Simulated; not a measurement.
**SiS2 with Sb replacing Si: gradients before and after relaxing the atoms**

Start: a supercell of SiS2 (space group Ibam) built from a structure deposited in the COD, with all atoms left at the host's positions.

```cif
data_structure
_symmetry_space_group_name_H-M 'P 1'
_symmetry_Int_Tables_number 1
_cell_length_a 9.9936
_cell_length_b 11.0483
_cell_length_c 12.3649
_cell_angle_alpha 116.123
_cell_angle_beta 97.516
_cell_angle_gamma 123.557
_cell_volume 884.57
loop_
_atom_site_label
_atom_site_type_symbol
_atom_site_fract_x
_atom_site_fract_y
_atom_site_fract_z
_atom_site_occupancy
Sb1 Sb 0.50000 0.25000 0.00000 1
Si2 Si 0.50000 0.25000 0.50000 1
Si3 Si 0.83333 0.91667 0.00000 1
Si4 Si 0.83333 0.91667 0.50000 1
Si5 Si 0.16667 0.58333 0.00000 1
Si6 Si 0.16667 0.58333 0.50000 1
Si7 Si 0.16667 0.08333 0.00000 1
Si8 Si 0.16667 0.08333 0.50000 1
Si9 Si 0.50000 0.75000 0.00000 1
Si10 Si 0.50000 0.75000 0.50000 1
Si11 Si 0.83333 0.41667 0.00000 1
Si12 Si 0.83333 0.41667 0.50000 1
S13 S 0.10900 0.09980 0.16350 1
S14 S 0.10900 0.09980 0.66350 1
S15 S 0.44233 0.76647 0.16350 1
S16 S 0.44233 0.76647 0.66350 1
S17 S 0.77567 0.43313 0.16350 1
S18 S 0.77567 0.43313 0.66350 1
S19 S 0.55767 0.23353 0.33650 1
S20 S 0.55767 0.23353 0.83650 1
S21 S 0.89100 0.90020 0.33650 1
S22 S 0.89100 0.90020 0.83650 1
S23 S 0.22433 0.56687 0.33650 1
S24 S 0.22433 0.56687 0.83650 1
S25 S 0.30313 0.98807 0.45470 1
S26 S 0.30313 0.98807 0.95470 1
S27 S 0.63647 0.65473 0.45470 1
S28 S 0.63647 0.65473 0.95470 1
S29 S 0.96980 0.32140 0.45470 1
S30 S 0.96980 0.32140 0.95470 1
S31 S 0.36353 0.34527 0.04530 1
S32 S 0.36353 0.34527 0.54530 1
S33 S 0.69687 0.01193 0.04530 1
S34 S 0.69687 0.01193 0.54530 1
S35 S 0.03020 0.67860 0.04530 1
S36 S 0.03020 0.67860 0.54530 1
```

Sites (sets of like atoms) are named by element and the number of their first atom in this list.

Method: Kohn–Sham DFT, PBE, plane waves and PAW, scalar-relativistic, 420 eV cutoff, Γ-centred 3×3×2 k-points, Fermi–Dirac smearing 0.01 eV, cell charge +1.

The largest force at the start is 5.5 eV/Å. Relaxing the ions at fixed cell moves them by 0.253 Å at most (atom 20, S) and 0.105 Å rms.

| site | atom | moved (Å) | first shell before | first shell after | V_zz before (10²¹ V/m²) | η before |
| --- | --- | --- | --- | --- | --- | --- |
| Sb | 1 | 0.003 | 4 S at 2.13 Å, 2 Si at 2.78 Å | 4 S at 2.36–2.37 Å | -2.04 | 0.49 |
| Si3 | 3 | 0.082 | 4 S at 2.13 Å | 4 S at 2.13–2.15 Å | -0.57 | 0.33 |
| Si5 | 5 | 0.083 | 4 S at 2.13 Å | 4 S at 2.13–2.15 Å | -0.58 | 0.98 |
| Si7 | 7 | 0.184 | 4 S at 2.13 Å, 1 Sb at 2.78 Å | 4 S at 2.11–2.19 Å | 1.58 | 0.07 |
| Si8 | 8 | 0.010 | 4 S at 2.13 Å | 4 S at 2.14–2.15 Å | -0.54 | 0.57 |
| Si9 | 9 | 0.008 | 4 S at 2.13 Å | 4 S at 2.14 Å | -0.56 | 0.57 |
| Si11 | 11 | 0.175 | 4 S at 2.13 Å, 1 Sb at 2.78 Å | 4 S at 2.11–2.18 Å | 1.47 | 0.01 |
| S13 | 13 | 0.112 | 2 Si at 2.13 Å, angle 81° | 2 Si at 2.11–2.15 Å, angle 78° | -12.96 | 0.78 |
| S17 | 17 | 0.251 | 1 Si at 2.13 Å, 1 Sb at 2.13 Å, angle 81° | 1 Si at 2.18 Å, 1 Sb at 2.37 Å, angle 81° | -14.13 | 0.69 |
| S26 | 26 | 0.252 | 1 Si at 2.13 Å, 1 Sb at 2.13 Å, angle 81° | 1 Si at 2.19 Å, 1 Sb at 2.36 Å, angle 81° | -14.16 | 0.68 |
| S30 | 30 | 0.108 | 2 Si at 2.13 Å, angle 81° | 2 Si at 2.11–2.15 Å, angle 78° | -13.05 | 0.74 |
| S31 | 31 | 0.252 | 1 Si at 2.13 Å, 1 Sb at 2.13 Å, angle 81° | 1 Si at 2.19 Å, 1 Sb at 2.36 Å, angle 81° | -14.17 | 0.68 |

**Question.** What are V_zz and η after the relaxation?

**Answer.** 

| site | atom | V_zz after | η after | change of V_zz |
| --- | --- | --- | --- | --- |
| Sb | 1 | -1.40 | 0.84 | +0.64 |
| Si3 | 3 | 0.36 | 0.42 | – |
| Si5 | 5 | 0.63 | 0.73 | – |
| Si7 | 7 | 1.57 | 0.93 | -0.01 |
| Si8 | 8 | -0.45 | 0.59 | +0.09 |
| Si9 | 9 | 0.18 | 0.21 | – |
| Si11 | 11 | 1.39 | 0.91 | -0.08 |
| S13 | 13 | -13.13 | 0.42 | -0.17 |
| S17 | 17 | -18.21 | 0.83 | -4.08 |
| S26 | 26 | -18.21 | 0.84 | -4.05 |
| S30 | 30 | -13.17 | 0.40 | -0.12 |
| S31 | 31 | -18.24 | 0.84 | -4.07 |

The largest change of V_zz along a kept axis is on S17, from -14.13 to -18.21. In per cent, |V_zz| changes by -31 on Sb, -16 to -1 on Si, +1 to +29 on S (all sites that start above 0.5, bar those whose gradient vanishes or changes sign or whose main axis turns by over 40°). Where |V_zz| stays above 0.1 and the axes keep their order, η moves most on Si11, from 0.01 to 0.91. On Si5, Si3, Si9 the largest principal value lies along another axis in the second run, so the two V_zz can't be compared directly. The table leaves out 21 of the 33 sites, with |V_zz| up to 13.37; their tensors move by 2.28 at most along any direction. The statements above cover all sites. The host's own positions weren't relaxed first, so part of the change far from the defect can be the host's relaxation.

The defect repeats with the cell of 36 atoms, so it feels its images: sites between two images don't show the values beside a lone defect, and zeros or small values of η there can come from the images' arrangement. S and Si carry a gradient in the pure host already, so the values there aren't the defect's effect alone. A uniform background compensates the cell's charge. With these PAW files V_zz is typically within 2 to 3 % of all-electron values, but misses above 10 % occur on Sb.
Before: Without spin–orbit coupling (the program notes it for Sb) the gradients can shift by some per cent, and by up to a factor of two, as the program warns. The cell keeps the host's lattice, where the PBE pressure is 6 GPa (in a charged cell this depends on the convention for the mean potential). The neighbours have not yet relaxed around the defect (largest force 5.5 eV/Å), so the values at and beside it are those of a strained start, not of the defect in a real crystal.
After: Without spin–orbit coupling (the program notes it for Sb) the gradients can shift by some per cent, and by up to a factor of two, as the program warns. With a gap of 1.0 eV on this mesh, small gradients can still move by 0.1 × 10²¹ V/m² or more as the k-mesh gets denser.

Cost: of two timed runs behind this (inputs of 36 atoms), the shorter took 81 s of wall time and the longer 4.7 min, on one thread of AMD EPYC 9R45 (Zen 5). Launch command: `dft run input.yaml --threads 1 --pin off --max-ram 3072MiB --backend cpu --events-out ev --progress --plain --runs-dir out`. The machines were shared, so the times are rough. The program was a development build.
